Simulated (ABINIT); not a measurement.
# Cd2SeS (P3m1) in ABINIT: relaxation of cell and atoms with LDA

Aim: the relaxation of cell and atoms of Cd2SeS with LDA.

Everything below comes from runs of ABINIT 10.8.3 (patched build). Logs are shortened: lines on timing, memory, paths and dates and some standing lists are left out, and cuts for length are marked. The log counts tension as positive stress, the text compression.

**1. Starting point**

It takes space group P3m1 (No. 156, trigonal). The conventional cell has a = 4.298 Å, b = 4.298 Å, c = 7.008 Å, α = 90.00°, β = 90.00°, γ = 120.00°. Cd (site symmetry 3m) has 3 S at 2.60 Å and 1 Se at 2.69 Å as nearest neighbours. Cd (site symmetry 3m) is surrounded by 1 S at 2.58 Å and 3 Se at 2.66 Å. Se (site symmetry 3m) is surrounded by 4 Cd at 2.66 to 2.69 Å. Around S (site symmetry 3m) lie 4 Cd at 2.58 to 2.60 Å.

The cell comes from a database or a generator and needn't be the stable form of this composition.

**2. Relaxation of cell and atoms, LDA**

The input, run.abi:

```
pp_dirpath "./"
pseudos "Cd.LDA_PW-JTH.xml, Se.LDA_PW-JTH.xml, S.LDA_PW-JTH.xml"

acell 3*1.0
rprim
     8.1213860290     0.0000000000     0.0000000000
    -4.0606930146     7.0333266152     0.0000000000
     0.0000000000     0.0000000000    13.2429606863
ntypat 3
znucl 48 34 16
natom 4
typat 1 1 2 3
xred
     0.3333333333     0.6666666667     0.0096440000
     0.0000000000     0.0000000000     0.4902270000
     0.3333333333     0.6666666667     0.6257460000
     0.0000000000     0.0000000000     0.1223820000
chkprim 0
chksymtnons 0
tolsym 1.0e-6

ecut 598.650497 eV
pawecutdg 44.0
pawovlp -1

kptopt 1
ngkpt 6 6 3
nshiftk 1
shiftk 0.0 0.0 0.0

ixc 7

nband 22
occopt 3
tsmear 0.05 eV

nstep 100
tolvrs 1.0e-9

iomode 3
prtwf 0
prtden 0
prteig 0
prtebands 0
enunit 1

ionmov 2
ntime 60
tolmxf 0.0005
optcell 2
dilatmx 1.08
ecutsm 0.5
```

Potentials or basis: JTH PAW LDA v2.0.

The run is started by

```bash
abinit run.abi > log 2>&1
```

run.abo:

```text
.Version 10.8.3 of ABINIT
 Symmetries : space group P3 m 1 (#156); Bravais hP (primitive hexag.)
================================================================================
 Values of the parameters that define the memory need of the present run
     intxc =       0    ionmov =       2      iscf =      17    lmnmax =      18
     lnmax =       6     mgfft =      64  mpssoang =       3    mqgrid =    4271
     natom =       4  nloc_mem =       2    nspden =       1   nspinor =       1
    nsppol =       1      nsym =       6    n1xccc =       1    ntypat =       3
    occopt =       3   xclevel =       1
       mpw =        4728          nfft =      102400          nkpt =          17
 PAW method is used; the additional fine FFT grid is defined by:
   mgfftf=        90    nfftf =    262440
================================================================================
================================================================================

--------------------------------------------------------------------------------
------------- Echo of variables that govern the present computation ------------
--------------------------------------------------------------------------------
 -outvars: echo values of preprocessed input variables --------
            acell      1.0000000000E+00  1.0000000000E+00  1.0000000000E+00 Bohr
              amu      1.12411000E+02  7.89600000E+01  3.20660000E+01
          chkprim           0
      chksymtnons           0
          dilatmx      1.08000000E+00
             ecut      2.20000000E+01 Hartree
           ecutsm      5.00000000E-01 Hartree
           enunit           1
           ionmov           2
              ixc           7
         kptrlatt        6    0    0      0    6    0      0    0    3
          kptrlen      3.97288821E+01
            natom           4
            nband          22
            ngfft          40      40      64
          ngfftdg          54      54      90
             nkpt          17
            nstep         100
             nsym           6
            ntime          60
           ntypat           3
           occopt           3
          optcell           2
        pawecutdg      4.40000000E+01 Hartree
          pawovlp     -1.0000000000E+00
           prtden           0
        prtebands           0
           prteig           0
            prtwf           0
            rprim      8.1213860290E+00  0.0000000000E+00  0.0000000000E+00
                      -4.0606930146E+00  7.0333266152E+00  0.0000000000E+00
                       0.0000000000E+00  0.0000000000E+00  1.3242960686E+01
          spgroup         156
           tolmxf      5.00000000E-04
           tolsym      1.00000000E-06
           tolvrs      1.00000000E-09
           tsmear      1.83746611E-03 Hartree
            typat      1  1  2  3
           useylm           1
           xangst     -2.5016128744E-10  2.4812507728E+00  6.7583927167E-02
                      -2.1488263801E-10  1.2406254890E-10  3.4354485549E+00
                      -2.5016128744E-10  2.4812507728E+00  4.3851484953E+00
                      -2.1488263801E-10  1.2406254890E-10  8.5763751291E-01
            xcart     -4.7273632056E-10  4.6888844104E+00  1.2771511286E-01
                      -4.0606933505E-10  2.3444423990E-10  6.4920568884E+00
                      -4.7273632056E-10  4.6888844104E+00  8.2867296776E+00
                      -4.0606933505E-10  2.3444423990E-10  1.6207000147E+00
             xred      3.3333333330E-01  6.6666666670E-01  9.6440000000E-03
                      -3.3333336091E-11  3.3333336091E-11  4.9022700000E-01
                       3.3333333330E-01  6.6666666670E-01  6.2574600000E-01
                      -3.3333336091E-11  3.3333336091E-11  1.2238200000E-01
            znucl       48.00000   34.00000   16.00000

================================================================================

 chkinp: Checking input parameters for consistency.

================================================================================
== DATASET  1 ==================================================================

--- !DatasetInfo
iteration_state: {dtset: 1, }
dimensions: {natom: 4, nkpt: 17, mband: 22, nsppol: 1, nspinor: 1, nspden: 1, mpw: 4728, }
cutoff_energies: {ecut:  22.0, pawecutdg:  44.0, }
electrons: {nelect:   3.60000000E+01, charge:   0.00000000E+00, occopt:   3.00000000E+00, tsmear:   1.83746611E-03, }
meta: {optdriver: 0, ionmov: 2, optcell: 2, iscf: 17, paral_kgb: 0, }
...

 Exchange-correlation functional for the present dataset will be:
  LDA: Perdew-Wang 92 LSD fit to Ceperley-Alder data - ixc=7
  J.P.Perdew and Y.Wang, PRB 45, 13244 (1992)

 Real(R)+Recip(G) space primitive vectors, cartesian coordinates (Bohr,Bohr^-1):
 R(1)=  8.1213860  0.0000000  0.0000000  G(1)=  0.1231317  0.0710901  0.0000000
 R(2)= -4.0606930  7.0333266  0.0000000  G(2)=  0.0000000  0.1421802  0.0000000
 R(3)=  0.0000000  0.0000000 13.2429607  G(3)=  0.0000000  0.0000000  0.0755118
 Unit cell volume ucvol=  7.5644269E+02 bohr^3
 Angles (23,13,12)=  9.00000000E+01  9.00000000E+01  1.20000000E+02 degrees

 Coarse grid specifications (used for wave-functions):

 getcut: wavevector=  0.0000  0.0000  0.0000  ngfft=  40  40  64
         ecut(hartree)=     25.661   => boxcut(ratio)=   2.11931

 Fine grid specifications (used for densities):

 getcut: wavevector=  0.0000  0.0000  0.0000  ngfft=  54  54  90
         ecut(hartree)=     51.322   => boxcut(ratio)=   2.06228

--- Pseudopotential description ------------------------------------------------
- pspini: atom type   1  psp file is ./Cd.LDA_PW-JTH.xml
 Pseudopotential format is: paw10
 basis_size (lnmax)=  6 (lmn_size= 18), orbitals=   0   0   1   1   2   2
 Spheres core radius: rc_sph= 2.50233826
 Shapefunction is BESSEL type: shapef(r,l)=aa(1,l)*jl(q(1,l)*r)+aa(2,l)*jl(q(2,l)*r)
 Radius for shape functions =  2.31074885
 Compensation charge density is not taken into account in XC energy/potential

- pspini: atom type   2  psp file is ./Se.LDA_PW-JTH.xml
 Pseudopotential format is: paw10
 basis_size (lnmax)=  4 (lmn_size=  8), orbitals=   0   0   1   1
 Spheres core radius: rc_sph= 2.21132333
 Shapefunction is BESSEL type: shapef(r,l)=aa(1,l)*jl(q(1,l)*r)+aa(2,l)*jl(q(2,l)*r)
 Radius for shape functions =  2.00656599
 Compensation charge density is not taken into account in XC energy/potential

- pspini: atom type   3  psp file is ./S.LDA_PW-JTH.xml
 Pseudopotential format is: paw10
 basis_size (lnmax)=  4 (lmn_size=  8), orbitals=   0   0   1   1
 Spheres core radius: rc_sph= 1.90380259
 Shapefunction is SIN type: shapef(r)=[sin(pi*r/rshp)/(pi*r/rshp)]**2
 Radius for shape functions =  1.40128485
 Compensation charge density is not taken into account in XC energy/potential

   2.99542547E+03                                ecore*ucvol(ha*bohr**3)
--------------------------------------------------------------------------------

================================================================================

=== [ionmov= 2] Broyden-Fletcher-Goldfarb-Shanno method (forces)
================================================================================

--- Iteration: ( 1/60) Internal Cycle: (1/1)
--------------------------------------------------------------------------------

---SELF-CONSISTENT-FIELD CONVERGENCE--------------------------------------------
[... 926 lines left out ...]
 Difference of energy with previous step (new-old):
           Absolute (Ha)=-5.68052E-06
           Relative     =-4.91885E-08

 At Broyd/MD step   8, gradients are converged :
  max grad (force/stress) = 3.9720E-04 < tolmxf= 5.0000E-04 ha/bohr (free atoms)

================================================================================

 ----iterations are completed or convergence reached----

 Mean square residual over all n,k,spin=   77.415E-12; max=  27.923E-09
 reduced coordinates (array xred) for    4 atoms
       0.333333333300      0.666666666700      0.010551537883
      -0.000000000033      0.000000000033      0.488886397226
       0.333333333300      0.666666666700      0.627052055857
      -0.000000000033      0.000000000033      0.121509009034
 rms dE/dt=  1.5790E-03; max dE/dt=  3.9160E-03; dE/dt below (all hartree)
    1       0.000000000000      0.000000000000     -0.003009596498
    2       0.000000000000     -0.000000000000      0.003915982600
    3       0.000000000000      0.000000000000      0.000643122789
    4       0.000000000000     -0.000000000000     -0.002261348342

 cartesian coordinates (angstrom) at end:
    1     -0.00000000024210     2.40131572250773     0.07166137457822
    2     -0.00000000020796     0.00000000012007     3.32030000040391
    3     -0.00000000024210     2.40131572250773     4.25865999366647
    4     -0.00000000020796     0.00000000012007     0.82523540240430

 cartesian forces (hartree/bohr) at end:
    1      0.00000000000000    -0.00000000000000     0.00022063239704
    2     -0.00000000000000     0.00000000000000    -0.00031898737557
    3      0.00000000000000     0.00000000000000    -0.00006397622893
    4     -0.00000000000000     0.00000000000000     0.00016233120746
 frms,max,avg= 1.2277214E-04 3.1898738E-04   0.000E+00  0.000E+00  1.387E-05 h/b

 cartesian forces (eV/Angstrom) at end:
    1      0.00000000000000    -0.00000000000000     0.01134537401564
    2     -0.00000000000000     0.00000000000000    -0.01640299036153
    3      0.00000000000000     0.00000000000000    -0.00328978996336
    4     -0.00000000000000     0.00000000000000     0.00834740630925
 frms,max,avg= 6.3131973E-03 1.6402990E-02   0.000E+00  0.000E+00  7.130E-04 e/A
 length scales=  7.859750482881  7.859750483052 12.834183344467 bohr
              =  4.159200836103  4.159200836193  6.791557341835 angstroms
 Fermi (or HOMO) energy (eV) =   3.09846   Average Vxc (eV)=  -9.41449
 Eigenvalues (   eV  ) for nkpt=  17  k points:
 kpt#   1, nband= 22, wtk=  0.00926, kpt=  0.0000  0.0000  0.0000 (reduced coord)
 -10.10051   -9.62657   -5.34300   -5.34300   -5.31447   -5.17563   -5.17563   -4.90772
  -4.90772   -4.77931   -4.77931   -4.47410   -2.07089    1.74704    1.74704    2.58325
   2.78543    2.78543    3.37102    5.02036    8.65306    8.65306
 prteigrs : prtvol=0 or 1, do not print more k-points.

--- !EnergyTerms
iteration_state     : {dtset: 1, itime: 8, icycle: 1, }
comment             : Components of total free energy in Hartree
kinetic             :  3.35381078811887E+01
hartree             :  2.86589996217196E+01
xc                  : -1.63639019136574E+01
Ewald energy        : -8.44500905227025E+01
psp_core            :  4.36256719645105E+00
local_psp           : -8.86803352605665E+01
PAW spherical_terms :  7.44987139511090E+00
internal            : -1.15484781602456E+02
'-kT*entropy'       : -2.05181104314135E-06
total_energy        : -1.15484783654267E+02
total_energy_eV     : -3.14250105354982E+03
...

--- !EnergyTermsDC
iteration_state     : {dtset: 1, itime: 8, icycle: 1, }
comment             : '"Double-counting" decomposition of free energy'
band_energy         : -4.86534111869677E+00
Ewald energy        : -8.44500905227025E+01
psp_core            :  4.36256719645105E+00
xc_dc               : -2.97969934883232E+01
PAW spherical_terms : -7.34920499344568E-01
internal            : -1.15484778432616E+02
'-kT*entropy'       : -2.05181104314135E-06
total_energy_dc     : -1.15484780484427E+02
total_energy_dc_eV  : -3.14250096729407E+03
...

--- !EnergyTermsWithPAWCore
iteration_state     : {dtset: 1, itime: 8, icycle: 1, }
comment             : 'Components of total free energy, including PAW core contributions'
Total energy        : -1.40043581835261E+04
Total energy DC     : -1.40043581803563E+04
Total energy (eV)   : -3.81077999658994E+05
Total energy DC (eV): -3.81077999572738E+05
...

 rms coord change=  6.5120E-04   atom, delta coord (reduced):
     1        0.000000000000      0.000000000000      0.000907537883
     2        0.000000000000      0.000000000000     -0.001340602774
     3        0.000000000000      0.000000000000      0.001306055857
     4        0.000000000000      0.000000000000     -0.000872990966

 Cartesian components of stress tensor (hartree/bohr^3)
  sigma(1 1)= -1.94920309E-06  sigma(3 2)=  0.00000000E+00
  sigma(2 2)= -1.94920336E-06  sigma(3 1)=  0.00000000E+00
  sigma(3 3)= -3.97200731E-06  sigma(2 1)=  9.03091403E-14

-Cartesian components of stress tensor (GPa)         [Pressure=  7.7185E-02 GPa]
- sigma(1 1)= -5.73475349E-02  sigma(3 2)=  0.00000000E+00
- sigma(2 2)= -5.73475426E-02  sigma(3 1)=  0.00000000E+00
- sigma(3 3)= -1.16860490E-01  sigma(2 1)=  2.65698664E-09

== END DATASET(S) ==============================================================
================================================================================

 -outvars: echo values of variables after computation  --------
            acell      7.8597504829E+00  7.8597504831E+00  1.2834183344E+01 Bohr
           etotal     -1.1548478048E+02
            fcart      4.1110392433E-28 -1.1867548069E-27  2.2063239704E-04
                      -6.8517320722E-28  7.1205288411E-28 -3.1898737557E-04
                       4.1110392433E-28  7.9116987130E-29 -6.3976228934E-05
                      -1.3703464144E-28  3.9558493562E-28  1.6233120746E-04
            rprim      1.0000000000E+00  0.0000000000E+00  0.0000000000E+00
                      -5.0000000000E-01  8.6602540378E-01  0.0000000000E+00
                       0.0000000000E+00  0.0000000000E+00  1.0000000000E+00
           strten     -1.9492030915E-06 -1.9492033551E-06 -3.9720073099E-06
                       0.0000000000E+00  0.0000000000E+00  9.0309140278E-14
           xangst     -2.4210213054E-10  2.4013157225E+00  7.1661374578E-02
                      -2.0796005901E-10  1.2006579605E-10  3.3203000004E+00
                      -2.4210213054E-10  2.4013157225E+00  4.2586599937E+00
                      -2.0796005901E-10  1.2006579605E-10  8.2523540240E-01
             xred      3.3333333330E-01  6.6666666670E-01  1.0551537883E-02
                      -3.3333336091E-11  3.3333336091E-11  4.8888639723E-01
                       3.3333333330E-01  6.6666666670E-01  6.2705205586E-01
                      -3.3333336091E-11  3.3333336091E-11  1.2150900903E-01
 Calculation completed.
```

Wall time 15 min (1 thread of AMD EPYC (Zen 3), shared host); peak memory 0.21 GiB.

Results:

| Item | Value |
| --- | --- |
| Free energy | -3142.5010 eV |
| Relaxed volume | 25.44 Å³/atom |
| Relaxed cell | a = 4.159 Å, b = 4.159 Å, c = 6.792 Å, α = 90.00°, β = 90.00°, γ = 120.00° |
| Space group after relaxing (to 0.05 Å) | P3m1 (No. 156) |
| Energy gained by relaxing | 41.6 meV/atom |
| Ionic steps | 8 |
| Pressure after relaxing | 0.1 GPa |
| Largest force after relaxing | 0.016 eV/Å |
| Band gap on the k mesh | 0.59 eV, direct |
| Valence electrons inside the program's atomic spheres | Cd 10.50, 10.54; Se 4.01; S 3.55 |

Forces in eV/Å, atoms in the order of the input:
```
Cd   0.000  0.000  0.011
Cd   0.000  0.000 -0.016
Se   0.000  0.000 -0.003
S    0.000  0.000  0.008
```

The path:
| step | energy change (eV) | largest force (eV/Å) | pressure (GPa) | volume (Å³) |
| --- | --- | --- | --- | --- |
| 1 | 0.0000 | 0.0225 | -4.77 | 112.09 |
| 2 | -0.0454 | 0.0250 | -4.17 | 110.47 |
| 3 | -0.1621 | 0.0874 | 0.84 | 100.61 |
| 4 | -0.1655 | 0.0649 | -0.10 | 102.09 |
| 5 | -0.1657 | 0.0616 | -0.01 | 101.94 |
| 6 | -0.1659 | 0.0479 | 0.08 | 101.78 |
| 7 | -0.1661 | 0.0285 | 0.12 | 101.69 |
| 8 | -0.1663 | 0.0164 | 0.08 | 101.75 |

Final structure:
```
Cd Se S
1.0
     4.15920    0.00000    0.00000
    -2.07960    3.60197    0.00000
     0.00000    0.00000    6.79156
Cd Se S
2 1 1
Direct
  0.33333 0.66667 0.01055
  0.00000 0.00000 0.48889
  0.33333 0.66667 0.62705
  0.00000 0.00000 0.12151
```

Levels at points of the mesh, in eV from the valence-band top:
```
           k point  band 15  band 16  band 17  band 18  band 19  band 20  band 21  band 22
(0.00, 0.00, 0.00)    -1.04    -0.20     0.00     0.00     0.59     2.23     5.87     5.87
(0.50, 0.00, 0.00)    -3.02    -2.22    -1.58    -0.87     3.12     3.34     4.61     6.05
```
